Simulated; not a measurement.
Crystal: MnNi3.

```
Ni Mn
1.0
     3.59300    0.00000    0.00000
     0.00000    3.59300    0.00000
     0.00000    0.00000    3.59300
Ni Mn
3 1
Direct
  0.50000 0.50000 0.00000
  0.50000 0.00000 0.50000
  0.00000 0.50000 0.50000
  0.00000 0.00000 0.00000
```

Program: an electronic-structure code. Alike in all runs: task single point; level PBE; potentials or basis built-in PAW; cell as given; cutoff (eV) 420; smearing fermi-dirac 0.05 eV. Hardware: 2 threads of Arm Neoverse V1, with other jobs on the host.

Q: Order these runs on this cell by their wall time, lowest first.
A. spin collinear, ferromagnetic start; fixed moment (μB) 5.2; k mesh 6 × 6 × 6
B. spin non-collinear, random start; k mesh 5 × 5 × 5
C. spin off; k mesh 7 × 7 × 7
D. spin collinear, ferrimagnetic start; k mesh 7 × 7 × 7

A: C (1.6 s), A (4.3 s), D (16 s), B (40 s).

Caveats: the starting moments weren't kept (some runs); the total moment is fixed, so each spin has its own Fermi level (some runs).
